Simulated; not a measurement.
Space group C2/m (No. 12). a = 4.816 Å, b = 4.695 Å, c = 5.041 Å, α = 90.00°, β = 104.48°, γ = 90.00°
| atom | site | symmetry | x | y | z |
| --- | --- | --- | --- | --- | --- |
| Mg | 4i | m | 0.3094 | 0.5000 | 0.1975 |
| C | 4i | m | 0.8029 | 0.5000 | 0.2620 |
| C | 2d | 2/m | 0.0000 | 0.5000 | 0.5000 |

Equation of state of this Mg2C3 structure (not necessarily the ground state), with shape and atoms relaxed at each volume where symmetry leaves them free. All numbers below come from an electronic-structure code, DFT PBE, scalar-relativistic, plane waves, PAW.

Plane waves to 420 eV, a k mesh through Γ of 8×8×6 on the computed 5-atom cell and Gaussian smearing (0.02 eV); no spin polarisation.

| V (Å³/atom) | E − E(largest V) (meV/atom) | P (GPa) | gap on mesh (eV) |
| --- | --- | --- | --- |
| 9.712 | 34.95 | 17.65 | 1.79 |
| 10.043 | 4.31 | 12.13 | 1.75 |
| 10.374 | -15.78 | 7.43 | 1.70 |
| 10.705 | -26.89 | 3.42 | 1.65 |
| 11.036 | -30.34 | 0.00 | 1.62 |
| 11.368 | -27.23 | -2.93 | 1.59 |
| 11.699 | -18.60 | -5.41 | 1.52 |
| 12.140 | 0.00 | -8.08 | 1.34 |

Q: Fit a third-order Birch–Murnaghan equation to E(V).

A: V0 = 11.04 Å³/atom, B0 = 105 GPa, B0' = 4.4.

Cost: 8 runs of about 6.6 core-minutes in all, on Arm Neoverse V1 (shared hosts).